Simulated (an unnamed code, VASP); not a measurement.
# Be36H (interstitial H in hcp Be, hop from a tetrahedral to the next octahedral site) in two plane-wave programs

Wanted: the spread between two codes on one cell, functional and k mesh. The unnamed-code run is a path of several images between two structures; VASP solves one of them, and the two are compared there.

Calculated with the unnamed code; plane waves, with VASP 6.6.1 beside it; PBE.

**1. Starting point**

The cell holds 37 atoms: 36 Be and 1 H. Its edges and angles: a = 6.787 Å, b = 6.787 Å, c = 7.135 Å, α = 90.0°, β = 90.0°, γ = 120.0°. It derives from Be (Be (P6_3/mmc)). Nearest the centre at fractional (0.444, 0.556, 0.438): H37 at 0.27 Å, Be19 at 1.34 Å, Be22 at 1.52 Å, Be6 at 1.52 Å, Be18 at 1.52 Å, Be17 at 2.26 Å, Be23 at 2.64 Å, Be7 at 2.64 Å.

**2. The unnamed code: path of images, PBE**

The unnamed code runs on its default PAW (the set named soft_2) files.

With cell and atoms fixed, the geometry can't cause a difference; cores, projectors, grids and the points listed under the comparison can.

input.yaml

```yaml
crystal:
  lattice:
    - [6.78671482, 0.0, 0.0]
    - [-3.39335741, 5.87746745, 0.0]
    - [0.0, 0.0, 7.13460919]
  atoms:
    - { symbol: Be, position: [0.112175751, 0.22259481, 0.126152046] }
    - { symbol: Be, position: [0.221539237, 0.10974514, 0.376424952] }
    - { symbol: Be, position: [0.110973747, 0.221462854, 0.626573371] }
    - { symbol: Be, position: [0.22206382, 0.110794306, 0.876503266] }
    - { symbol: Be, position: [0.112175751, 0.556247607, 0.126152046] }
    - { symbol: Be, position: [0.198090817, 0.432378742, 0.374697634] }
    - { symbol: Be, position: [0.110973747, 0.55617756, 0.626573371] }
    - { symbol: Be, position: [0.222351635, 0.444509151, 0.875310128] }
    - { symbol: Be, position: [0.111111111, 0.888888889, 0.127339484] }
    - { symbol: Be, position: [0.221539237, 0.778460763, 0.376424952] }
    - { symbol: Be, position: [0.111111111, 0.888888889, 0.625818231] }
    - { symbol: Be, position: [0.22206382, 0.77793618, 0.876503266] }
    - { symbol: Be, position: [0.443752393, 0.22259481, 0.126152046] }
    - { symbol: Be, position: [0.552439179, 0.109552923, 0.376692646] }
    - { symbol: Be, position: [0.44382244, 0.221462854, 0.626573371] }
    - { symbol: Be, position: [0.556653423, 0.111660045, 0.876434969] }
    - { symbol: Be, position: [0.444444444, 0.555555556, 0.120994554] }
    - { symbol: Be, position: [0.567621258, 0.432378742, 0.374697634] }
    - { symbol: Be, position: [0.444444444, 0.555555556, 0.625872924] }
    - { symbol: Be, position: [0.555490849, 0.444509151, 0.875310128] }
    - { symbol: Be, position: [0.443752393, 0.887824249, 0.126152046] }
    - { symbol: Be, position: [0.567621258, 0.801909183, 0.374697634] }
    - { symbol: Be, position: [0.44382244, 0.889026253, 0.626573371] }
    - { symbol: Be, position: [0.555490849, 0.777648365, 0.875310128] }
    - { symbol: Be, position: [0.777777778, 0.222222222, 0.129761424] }
    - { symbol: Be, position: [0.890447077, 0.109552923, 0.376692646] }
    - { symbol: Be, position: [0.777777778, 0.222222222, 0.623969459] }
    - { symbol: Be, position: [0.888339955, 0.111660045, 0.876434969] }
    - { symbol: Be, position: [0.77740519, 0.556247607, 0.126152046] }
    - { symbol: Be, position: [0.890447077, 0.447560821, 0.376692646] }
    - { symbol: Be, position: [0.778537146, 0.55617756, 0.626573371] }
    - { symbol: Be, position: [0.888339955, 0.443346577, 0.876434969] }
    - { symbol: Be, position: [0.77740519, 0.887824249, 0.126152046] }
    - { symbol: Be, position: [0.89025486, 0.778460763, 0.376424952] }
    - { symbol: Be, position: [0.778537146, 0.889026253, 0.626573371] }
    - { symbol: Be, position: [0.889205694, 0.77793618, 0.876503266] }
    - { symbol: H, position: [0.444444444, 0.555555556, 0.399200631] }
basis:
  ecutwfc: 420
  xc_grid: 2
hamiltonian:
  xc: pbe
kpoints:
  mp_grid: { grid: [5, 5, 4] }
scf:
  occupations: { method: fermi_dirac, width: 0.05 }
  max_iter: 120
output:
  forces: true
neb:
  images: 3
  f_tol: 0.04
  climbing: true
  initial_path: idpp
  max_iterations: 45
  order_check: false
  final_atoms:
    - { symbol: Be, position: [0.111269033, 0.222492235, 0.126148819] }
    - { symbol: Be, position: [0.218377022, 0.103402761, 0.373340296] }
    - { symbol: Be, position: [0.103281376, 0.218498407, 0.629035043] }
    - { symbol: Be, position: [0.222370851, 0.111390417, 0.87622652] }
    - { symbol: Be, position: [0.110683969, 0.556382753, 0.124356078] }
    - { symbol: Be, position: [0.218377022, 0.4486897, 0.373340296] }
    - { symbol: Be, position: [0.110107413, 0.556959309, 0.626716283] }
    - { symbol: Be, position: [0.222370851, 0.444695871, 0.87622652] }
    - { symbol: Be, position: [0.110683969, 0.888016653, 0.124356078] }
    - { symbol: Be, position: [0.221942662, 0.77782905, 0.376368122] }
    - { symbol: Be, position: [0.110107413, 0.886863542, 0.626716283] }
    - { symbol: Be, position: [0.222777976, 0.778246707, 0.875609842] }
    - { symbol: Be, position: [0.444574487, 0.222492235, 0.126148819] }
    - { symbol: Be, position: [0.556837924, 0.110228798, 0.375659056] }
    - { symbol: Be, position: [0.448568315, 0.218498407, 0.629035043] }
    - { symbol: Be, position: [0.556261369, 0.110805353, 0.878019261] }
    - { symbol: Be, position: [0.444574487, 0.555797689, 0.126148819] }
    - { symbol: Be, position: [0.563663961, 0.4486897, 0.373340296] }
    - { symbol: Be, position: [0.448568315, 0.563785346, 0.629035043] }
    - { symbol: Be, position: [0.555676305, 0.444695871, 0.87622652] }
    - { symbol: Be, position: [0.444167362, 0.8889414, 0.126765497] }
    - { symbol: Be, position: [0.556837924, 0.780324564, 0.375659056] }
    - { symbol: Be, position: [0.445002676, 0.889359057, 0.626007217] }
    - { symbol: Be, position: [0.556261369, 0.779171453, 0.878019261] }
    - { symbol: Be, position: [0.778125322, 0.22289936, 0.126765497] }
    - { symbol: Be, position: [0.886742158, 0.110228798, 0.375659056] }
    - { symbol: Be, position: [0.777707665, 0.222064046, 0.626007217] }
    - { symbol: Be, position: [0.887895269, 0.110805353, 0.878019261] }
    - { symbol: Be, position: [0.779050069, 0.556382753, 0.124356078] }
    - { symbol: Be, position: [0.889237672, 0.44512406, 0.376368122] }
    - { symbol: Be, position: [0.78020318, 0.556959309, 0.626716283] }
    - { symbol: Be, position: [0.888820015, 0.444288746, 0.875609842] }
    - { symbol: Be, position: [0.778125322, 0.8889414, 0.126765497] }
    - { symbol: Be, position: [0.889237672, 0.77782905, 0.376368122] }
    - { symbol: Be, position: [0.777707665, 0.889359057, 0.626007217] }
    - { symbol: Be, position: [0.888820015, 0.778246707, 0.875609842] }
    - { symbol: H, position: [0.333472669, 0.333594053, 0.50118767] }
```

Run with:

```console
$ dft run input.yaml --threads 4 --pin off --max-ram 7536MiB --backend cpu --events-out ev --progress --plain --runs-dir out
```

Numbers of over 12 decimals in the logs are rounded to 6 here.

Output:

```text
Warning: neb: disabling space-group detection — the band's intermediate images generally break the endpoint symmetry, so no spatial operation reduces the k-mesh or symmetrises the density, except that a semilocal band can use its path's symmetry ahead of convergence; time reversal is kept, so that k and −k are solved as one point where they differ and the mesh holds both, and exact exchange and, on two spinor compone [...]
Engine: dft, aarch64-unknown-linux-gnu
Pseudopotentials: kind: paw
Pseudopotential: Be, paw, valence charge 2, recommended cutoff 420 eV (normal), Be.paw
Pseudopotential: H, paw, valence charge 1, recommended cutoff 420 eV (normal), H.paw
Functional definition: PBE
  parameter kappa = 0.804
  parameter beta = 0.066725
  exchange = pbe_x(kappa = kappa, mu = beta*pi^2/3)
  correlation = pbe_c(beta = beta)
parallel-image band execution: 3 concurrent image workers
NEB image 0
Crystal: 37 atoms, lattice volume = 284.590 Å³
Basis set: ecut = 420 eV, 5591 PW (Γ), exchange–correlation on 96×96×96 points (8 copies of the dense FFT grid, shifted against one another)
Bands: 74, of which v1, the nominal top of the filled ones, is band 37 counted from 1 (36 counted from 0)
Symmetry: 1 space group operations
k-points: 51 of 100 (time reversal used)
Non-local potential: Be, projectors of the file, l = 0: 2, l = 1: 2, l = 2: 1
Non-local potential: H, projectors of the file, l = 0: 2, l = 1: 1
PAW form: soft (Blöchl's): semilocal exchange-correlation on the pseudo side does not see the compensation charge
PAW one-centre angular grid: Be, 110 points (default); XC on 64 Gauss nodes
PAW one-centre angular grid: H, 110 points (default); XC on 64 Gauss nodes
Initial density: superposition of atomic densities (neutral atoms: chi_scale 0, normalization atom), corrected by the library's trained network
Initial wavefunctions: pseudopotential atomic-orbital guess
Functional: x = pbe(κ = 0.804, μ = 0.219515), c = pbe(β = 0.066725)
SCF iter   1: F=—  HF=-3353.607683 eV  |F-HF|=—  |Δ(HF+E_count)|=         —  Δρ=2.46e-3  dr2=4.26e-2  ethr=1.77e-3  ⟨swp⟩=7.1  Hψ=21729  notcnv=0  defer=702
preconditioner: auto → Kerker (q_TF=auto, 2.175 Å⁻¹)  [metal: Δε(μ)=0.014 eV  Ē_g=9.615 eV  σ=0.050 eV  W_gap=0.07  n_scr=58 (ndim 8)  ℏωp=18.8 eV  f_vac=0.000  D(μ)=3.17/eV (n_scr^D=20)]
SCF iter   2: F=—  HF=-3353.602668 eV  |F-HF|=—  |Δ(HF+E_count)|=   5.01e-3  Δρ=1.47e-3  dr2=1.45e-2  ethr=5.84e-5  ⟨swp⟩=1.3  Hψ=4582  notcnv=0  defer=885
SCF iter   3: F=—  HF=-3353.598765 eV  |F-HF|=—  |Δ(HF+E_count)|=   3.90e-3  Δρ=1.26e-4  dr2=3.63e-5  ethr=1.99e-5  ⟨swp⟩=2.4  Hψ=3924  notcnv=0  defer=885
SCF iter   4: F=—  HF=-3353.599862 eV  |F-HF|=—  |Δ(HF+E_count)|=   1.10e-3  Δρ=2.00e-5  dr2=1.13e-6  ethr=4.97e-8  ⟨swp⟩=2.8  Hψ=4534  notcnv=0  defer=887
iter 5 did not close the SCF: its close was put off for the readings that it lacked (scf_convergence_deferred on its scf_iter line)
SCF iter   5: F=-3353.599862 eV  HF=-3353.599862 eV  |F-HF|=2.18e-8  |Δ(HF+E_count)|=   2.24e-7  Δρ=3.03e-6  dr2=3.59e-8  ethr=1.55e-9  ⟨swp⟩=2.0  Hψ=4231  notcnv=0  defer=887
SCF iter   6: F=-3353.599862 eV  HF=-3353.599862 eV  |F-HF|=3.81e-10  |Δ(HF+E_count)|=   1.15e-8  Δρ=3.46e-7  dr2=5.73e-10  ethr=4.92e-11  ⟨swp⟩=1.1  Hψ=8494  notcnv=0
SCF 1 converged in 6 iterations: F = -3353.599862 eV  dr2 = 5.73e-10
  greatest PAW one-centre occupation: 0.387 electrons in one spin orbital (limit 2), on the H atom at site 36 (counted from 0), in its partial waves of l = 0
NSCF: frozen V_eff on 51 k-points
NEB image 4
SCF iter   1: F=—  HF=-3353.418764 eV  |F-HF|=—  |Δ(HF+E_count)|=         —  Δρ=2.39e-3  dr2=1.81e-2  ethr=1.77e-3  ⟨swp⟩=7.3  Hψ=21654  notcnv=0  defer=576
preconditioner: auto → Kerker (q_TF=auto, 2.175 Å⁻¹)  [metal: Δε(μ)=0.016 eV  Ē_g=9.603 eV  σ=0.050 eV  W_gap=0.08  n_scr=58 (ndim 8)  ℏωp=18.8 eV  f_vac=0.000  D(μ)=4.96/eV (n_scr^D=22)]
SCF iter   2: F=—  HF=-3353.414998 eV  |F-HF|=—  |Δ(HF+E_count)|=   3.77e-3  Δρ=1.42e-3  dr2=6.17e-3  ethr=2.47e-5  ⟨swp⟩=1.4  Hψ=4722  notcnv=0  defer=814
SCF iter   3: F=—  HF=-3353.413477 eV  |F-HF|=—  |Δ(HF+E_count)|=   1.52e-3  Δρ=1.08e-4  dr2=3.16e-5  ethr=8.46e-6  ⟨swp⟩=2.8  Hψ=4266  notcnv=0  defer=814
SCF iter   4: F=—  HF=-3353.414559 eV  |F-HF|=—  |Δ(HF+E_count)|=   1.08e-3  Δρ=1.16e-5  dr2=3.57e-7  ethr=4.33e-8  ⟨swp⟩=2.0  Hψ=4377  notcnv=0  defer=814
[...]
atom   2  Be    -0.00048749     0.00166280    -0.00005441
  atom   3  Be    -0.00055807    -0.00010901    -0.00129941
  atom   4  Be    -0.00029478     0.00049981     0.00025655
  atom   5  Be    -0.00070311     0.00009792     0.00102045
  atom   6  Be     0.00172119    -0.00135804    -0.00226701
  atom   7  Be     0.00170755    -0.00041329    -0.00231224
  atom   8  Be    -0.00142403    -0.00025178    -0.00223618
  atom   9  Be     0.00028130    -0.00045806     0.00042751
  atom  10  Be     0.00068077    -0.00039720     0.00063403
  atom  11  Be     0.00034352    -0.00068846     0.00068396
  atom  12  Be     0.00124146    -0.00042151    -0.00051252
  atom  13  Be    -0.00056386    -0.00107702    -0.00055446
  atom  14  Be     0.00063731    -0.00057630    -0.00047937
  atom  15  Be    -0.00190944     0.00034420    -0.00137721
  atom  16  Be    -0.00028603    -0.00064772     0.00062860
  atom  17  Be     0.00050571     0.00164630     0.00033760
  atom  18  Be    -0.00223805    -0.00315881    -0.00452341
  atom  19  Be    -0.00101819     0.00519878     0.01351604
  atom  20  Be     0.00014709    -0.00014257     0.00128384
  atom  21  Be     0.00101729    -0.00031266    -0.00000725
  atom  22  Be    -0.00065863    -0.00302514     0.00101924
  atom  23  Be     0.00034388    -0.00060865    -0.00093623
  atom  24  Be    -0.00015920     0.00196728     0.00197771
  atom  25  Be    -0.00002385     0.00044890     0.00051992
[...]
atom  30  Be     0.00007426     0.00012185     0.00141594
  atom  31  Be     0.00160455     0.00021817     0.00074687
  atom  32  Be     0.00003966     0.00099766     0.00017670
  atom  33  Be    -0.00017189    -0.00035185    -0.00071037
  atom  34  Be     0.00060282     0.00048732    -0.00028310
  atom  35  Be    -0.00006202     0.00163352    -0.00008301
  atom  36  Be    -0.00031019    -0.00097810     0.00011227
  atom  37  H     -0.00208442    -0.00047646    -0.00597274
  max |Σ_I F_I| component: 3.94e-5 eV/Å
--- Band table (eV; the first three rows and the last of 51) ---
  k-point 0: bands = [... 33 lower, 7.7139, 7.7569, 7.8342, 7.8520, 7.8658, 8.2777, 8.4184, 8.5071, ... 33 higher]
  k-point 1: bands = [... 33 lower, 7.0667, 7.1203, 7.1322, 7.1425, 7.1714, 7.2637, 7.2751, 9.4894, ... 33 higher]
  k-point 2: bands = [... 33 lower, 6.8650, 7.0990, 7.1010, 7.1107, 7.1255, 7.1262, 7.1424, 10.4481, ... 33 higher]
  k-point 50: bands = [... 33 lower, 6.7157, 6.8110, 7.9880, 9.0710, 9.3380, 9.7624, 9.9715, 10.0451, ... 33 higher]
this run last wrote the band of iteration 7 to <dir>
--- NEB band (5 images, 7 band iterations, 121 SCF iterations) ---
  forward barrier  = 0.432338 eV
  backward barrier = 0.247035 eV
  lagrangian_above_aufbau_ev (what the smearing adds, to first order; not taken off the barriers): saddle image -0.021420 eV, end points -0.016393 and -0.020755 eV
  climbing image's point = of an order that was not read
  energies are F+E_penalty+E_count in eV, relative to image 0
  image     s (Å)  Δ vs image 0  max|band force component| (eV/Å)
      0    0.0000      0.000000                                 —
      1    0.4153      0.209284                          1.349e-2
  *   2    0.8307      0.432338                          1.323e-2
      3    1.1915      0.304857                          4.697e-3
      4    1.5522      0.185303                                 —
  climbing-image geometry (image 2):
  cell:  # Å, volume = 284.5903 Å³
    - [6.78671482, 0.0, 0.0]
    - [-3.39335741, 5.87746745, 0.0]
    - [0.0, 0.0, 7.13460919]
  atoms:
    - { symbol: Be, position: [0.111455, 0.221892, 0.124966] }
    - { symbol: Be, position: [0.219638, 0.105909, 0.374097] }
    - { symbol: Be, position: [0.105159, 0.217925, 0.627611] }
    - { symbol: Be, position: [0.222667, 0.111979, 0.875506] }
    - { symbol: Be, position: [0.112103, 0.556847, 0.122995] }
    - { symbol: Be, position: [0.201946, 0.440380, 0.368671] }
    - { symbol: Be, position: [0.109837, 0.557479, 0.626930] }
    - { symbol: Be, position: [0.221485, 0.444446, 0.874175] }
    - { symbol: Be, position: [0.110441, 0.887563, 0.126450] }
    - { symbol: Be, position: [0.221590, 0.776507, 0.376075] }
    - { symbol: Be, position: [0.111474, 0.889626, 0.625372] }
    - { symbol: Be, position: [0.222779, 0.779345, 0.876013] }
    - { symbol: Be, position: [0.443787, 0.221898, 0.124964] }
    - { symbol: Be, position: [0.555016, 0.111066, 0.376688] }
    - { symbol: Be, position: [0.446148, 0.217911, 0.627604] }
    - { symbol: Be, position: [0.556107, 0.110819, 0.877093] }
    - { symbol: Be, position: [0.443884, 0.554431, 0.120957] }
    - { symbol: Be, position: [0.571820, 0.440409, 0.368679] }
    - { symbol: Be, position: [0.449575, 0.565795, 0.634750] }
    - { symbol: Be, position: [0.556321, 0.444443, 0.874125] }
    - { symbol: Be, position: [0.444024, 0.888639, 0.127259] }
    - { symbol: Be, position: [0.560610, 0.787871, 0.375055] }
    - { symbol: Be, position: [0.444580, 0.888077, 0.626330] }
    - { symbol: Be, position: [0.557352, 0.781366, 0.880040] }
[...]
- { symbol: Be, position: [0.778076, 0.556832, 0.123017] }
    - { symbol: Be, position: [0.890090, 0.446824, 0.376880] }
    - { symbol: Be, position: [0.780930, 0.557467, 0.626886] }
    - { symbol: Be, position: [0.888578, 0.443833, 0.875209] }
    - { symbol: Be, position: [0.777931, 0.888635, 0.127268] }
    - { symbol: Be, position: [0.888236, 0.776499, 0.376081] }
    - { symbol: Be, position: [0.776815, 0.888045, 0.626319] }
    - { symbol: Be, position: [0.889882, 0.779350, 0.876005] }
    - { symbol: H, position: [0.388789, 0.444169, 0.462302] }
```

Wall time 13 min (4 threads of Arm Neoverse V1, shared host); peak memory 3.4 GiB.

(Continued in part 2 of 2.)

[Lines on the potential files, build, host, timing and source positions are cut from VASP's logs without a mark.]

[Logs are printed without paths, hosts, clocks, repeated set-up lines and the standing remarks that a program may print on its own settings, such as how far it seeks lower states.]

[Hosts, paths, dates, database ids (printed as entryN), source tags and the programs' standing remarks are cut or masked in the printed files.]

[VASP runs that did not converge can be left out without a line of their own.]
